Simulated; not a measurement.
Elastic constants of InP: input and output

Computed with DFT PBE, scalar-relativistic, plane waves, PAW.

Launched with:
```bash
dft run input.yaml --threads 1 --pin off --max-ram 3072MiB --backend cpu --events-out ev --progress --plain --runs-dir out
```

Input (bare energies are in eV):
```yaml
crystal:
  lattice:
    - [4.2070581097, 0.0, 0.0]
    - [-2.1035290548, 3.6434191982, 0.0]
    - [0.0, 0.0, 6.9025063275]
  atoms:
    - { symbol: In, position: [0.6666666667, 0.3333333333, 0.5001012608] }
    - { symbol: In, position: [0.3333333333, 0.6666666667, 0.0001012608] }
    - { symbol: P, position: [0.6666666667, 0.3333333333, 0.8748997392] }
    - { symbol: P, position: [0.3333333333, 0.6666666667, 0.3748997392] }
basis:
  ecutwfc: 420
kpoints:
  mp_grid: { grid: [12, 12, 6] }
hamiltonian:
  xc: pbe
scf:
  occupations: { method: fixed }
output:
  forces: true
  stress: true
  eigenvalues: true
  polarization: {}
elastic:
  mode: relaxed_ion
  stencil: two_point
```

From the output:
```
--- Elastic constants: 3 strain directions × 2 members + reference (group order 12) ---
  dense FFT box of the reference and of every strained cell: 30×30×48
  strains applied: 11, 33, 23; error gains: componentwise 1.00 (the most a stress slope's error grows in a printed constant), spectral 1.41 (1 for all six strains in a standard setting)
  reference relaxed by the batch: 3 steps; max|allowed force component| 8.41e-4 eV/Å at the deck's positions, 4.38e-8 at the last accepted step, 3.01e-8 by the solve of record
  largest displacement 5.9e-5 Å; the constants are those of the deck's cell at these positions:
  atoms:
    - { symbol: In, position: [0.6666666666666666, 0.33333333333333337, 0.5001098532621941] }
    - { symbol: In, position: [0.3333333333333333, 0.6666666666666666, 0.00010985326219415807] }
    - { symbol: P, position: [0.6666666666666666, 0.33333333333333337, 0.8748911467378059] }
    - { symbol: P, position: [0.3333333333333333, 0.6666666666666666, 0.3748911467378059] }
  C = ∂σ_k/∂η_j (tension-positive GPa; Voigt order 11 22 33 23 13 12):
       103.737     42.120     30.671     -0.000      0.000     -0.000
        42.120    103.737     30.671     -0.000      0.000      0.000
        30.681     30.681    118.973     -0.000      0.000      0.000
        -0.000      0.000     -0.000     25.842      0.000      0.000
         0.000     -0.000      0.000      0.000     25.842      0.000
        -0.000      0.000      0.000     -0.000     -0.000     30.808
  reference stress σ⁰ (GPa):      0.005      0.005     -0.011     -0.000     -0.000      0.000
  C* (energy form; C + prestress term) asymmetry max|C*_kj − C*_jk| = 5.843e-3 GPa — a small one proves nothing (zero by symmetry where the batch's group is 432, −43m or m−3m); a large one is finite-difference/SCF noise where every solve ...
  moduli (Voigt/Reuss/Hill, GPa): K = 59.27/59.25/59.26   G = 31.36/30.25/30.81   E = 78.77   ν = 0.278
  mechanically stable: yes (min eigenvalue of sym C = 25.84 GPa)
  e, the proper piezoelectric tensor (elastic.mode: relaxed_ion; C/m²; rows x y z; Voigt order 11 22 33 23 13 12):
      -0.00000    0.00000   -0.00000    0.00000    0.00474    0.00000
       0.00000    0.00000    0.00000    0.00474    0.00000   -0.00000
      -0.03304   -0.03304   -0.06282    0.00000   -0.00000   -0.00000
  ±, each entry's uncertainty from the finite density of the strings (C/m²), an estimate: the size of the correction for it that the entry includes:
       0.00000    0.00000    0.00000    0.00000    0.00252    0.00000
       0.00000    0.00000    0.00000    0.00252    0.00000    0.00000
       0.00555    0.00555    0.00135    0.00000    0.00000    0.00000
  the group's symmetry takes up to 4.7e-9 C/m² out of the measured responses: error of the strings' finite density and of the mesh across them, as far as it breaks the symmetry (raise kpoints.mp_grid and any string_points); the largest step ...
  strain η (Voigt 11):  stress-route row diagonal C_11 = 103.74 GPa, energy-path curvature d²(F+E_count+ΔE)/dδ²/Ω₀ = 103.74 GPa
         δ    σ_11 (GPa) F (eV) n_scf n_hpsi n_pw
    -2.000e-3      -0.2039      -12707.9951776       6   53299   2078   relax 3 steps, max|allowed force component| 4.56e-5 eV/Å
     2.000e-3       0.2110      -12707.9951677       6   54306   2086   relax 3 steps, max|allowed force component| 3.85e-5 eV/Å
  strain η (Voigt 33):  stress-route row diagonal C_33 = 118.97 GPa, energy-path curvature d²(F+E_count+ΔE)/dδ²/Ω₀ = 118.95 GPa
         δ    σ_33 (GPa) F (eV) n_scf n_hpsi n_pw
    -2.000e-3      -0.2498      -12707.9951356       7   24968   2082   relax 3 steps, max|allowed force component| 6.26e-6 eV/Å
     2.000e-3       0.2261      -12707.9951715       6   23917   2094   relax 3 steps, max|allowed force component| 6.53e-6 eV/Å
  strain η (Voigt 23):  stress-route row diagonal C_44 = 25.84 GPa, energy-path curvature d²(F+E_count+ΔE)/dδ²/Ω₀ = 25.84 GPa
         δ    σ_23 (GPa) F (eV) n_scf n_hpsi n_pw
    -2.000e-3      -0.0517      -12707.9952771       7   78819   2083   relax 3 steps, max|allowed force component| 2.41e-6 eV/Å
     2.000e-3       0.0517      -12707.9952771       7   78818   2083   relax 3 steps, max|allowed force component| 2.41e-6 eV/Å
--- Formal polarisation (Berry phase): one branch of a lattice of values; only differences between neighbouring runs are physical ---
  axis mesh electronic ionic p = total spread (rad) least overlap resolved gap  δp at fixed H ≤   (phases in cycles; p mod 1; gap in eV; gap and δp judge the states as solved, not the mesh's step, its ...
  b1    12×12×6        -0.00000000    18.00000000    18.00000000      0.000000         0.8044        0.5030           9.4e-6
  b2    12×12×6        -0.00000000    18.00000000    18.00000000      0.000000         0.8044        0.5030           9.4e-6
  b3    12×12×6         0.99237825    12.75176765    13.74414590      0.227783         0.8086        0.5030           7.5e-6
  quantum along a1:   0.03976345 e/Å² =    63.708068 µC/cm²
  quantum along a2:   0.03976345 e/Å² =    63.708068 µC/cm²
  quantum along a3:   0.06523976 e/Å² =   104.525617 µC/cm²
  P = (  0.35787104,   0.61985082,   0.89666476) e/Å² = (  573.372616,   993.110502,  1436.615333) µC/cm²  (mod the quanta)
```

The run took 20 min on 1 thread of Arm Neoverse V1, with other jobs on the host, peak memory 1 GiB.

This wurtzite form isn't the usual stable structure of the compound.